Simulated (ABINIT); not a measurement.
A calculation with ABINIT 10.8.3 (patched build) of LaBi (native input, structure from a POSCAR):

File run.abi:

```
# Pseudopotentials
pp_dirpath "./"
pseudos "Bi.GGA_PBE-JTH.xml, La.GGA_PBE-JTH.xml"

# Structure
structure "poscar:POSCAR"
natom 2

# Plane-wave basis
ecut 22.0
pawecutdg 44.0

# k points
kptopt 1
ngkpt 7 7 7
nshiftk 1
shiftk 0.0 0.0 0.0

# Exchange and correlation
ixc 11

# Bands and occupations
nband 20
occopt 3
tsmear 0.05 eV

# SCF cycle
nstep 100
tolvrs 1.0e-9

# Output
iomode 3
prtwf 0
prtden 0
prteig 0
prtebands 0
enunit 2
```

POSCAR

```
LaBi
1.0
    0.0000000000      3.2825000000      3.2825000000
    3.2825000000      0.0000000000      3.2825000000
    3.2825000000      3.2825000000      0.0000000000
Bi La
1 1
Direct
    0.5000000000      0.5000000000      0.5000000000  Bi
    0.0000000000      0.0000000000      0.0000000000  La
```

Potentials or basis: JTH PAW PBE v2.0.

The run is started by

```console
$ abinit run.abi > log 2>&1
```

Question: Write the same calculation in another form: ASE script, Cartesian positions.

Answer: As run:

The input run.py:

```python
import json, os
import numpy as np
from ase.units import GPa
from ase.calculators.abinit import Abinit, AbinitProfile
from ase.io import read

atoms = read('LaBi.xyz')

profile = AbinitProfile(command='abinit', pp_paths=[os.path.abspath('pseudos')])
params = dict(
    pps='pawxml', xc='PBE',
    ecut=598.6505,
    pawecutdg=1197.301,
    kptopt=1,
    ngkpt=[7, 7, 7],
    nshiftk=1,
    shiftk=[0.0, 0.0, 0.0],
    ixc=11,
    nband=20,
    occopt=3,
    tsmear=0.05,
    nstep=100,
    tolvrs=1e-09,
    prtwf=0,
    prtden=0,
)

atoms.calc = Abinit(profile=profile, directory='run', **params)
energy = atoms.get_potential_energy()
forces = atoms.get_forces()
stress = atoms.get_stress()
print(f'energy {energy:.6f} eV')
print('forces (eV/A)')
print(np.round(forces, 5))
print('stress (GPa, Voigt, tension positive)', np.round(stress / GPa, 4))
json.dump(dict(energy=energy, forces=forces.tolist(), stress=stress.tolist(), cell=atoms.cell.tolist(), frac=atoms.get_scaled_positions(wrap=False).tolist()), open('results.json', 'w'))
```

Contents of LaBi.xyz:

```xyz
2
Lattice="0.0000000000 3.2825000000 3.2825000000 3.2825000000 0.0000000000 3.2825000000 3.2825000000 3.2825000000 0.0000000000" Properties=species:S:1:pos:R:3 pbc="T T T"
Bi     3.2825000000      3.2825000000      3.2825000000
La     0.0000000000      0.0000000000      0.0000000000
```

Potentials or basis: JTH PAW PBE v2.0.

Command:

```console
$ python run.py
```

Both were run:

|  | native input, structure from a POSCAR | ASE script, Cartesian positions |
| --- | --- | --- |
| Pressure | 2.3 GPa | 2.3 GPa |
| Band gap on the k mesh | none (metal or under the smearing width) | none (metal or under the smearing width) |
| Valence electrons inside the program's atomic spheres | Bi 12.34; La 7.88 | Bi 12.34; La 7.88 |

Keys that steer only the numerical path or the files written may differ.

Caveat: spin-orbit coupling is left out, which moves the levels of the heavy elements.

Timing: of two timed runs behind this (PBE single point; inputs of 2 atoms), the shorter took 54 s of wall time and the longer 58 s, on one thread of Arm Neoverse V1. The hosts were shared with other jobs.
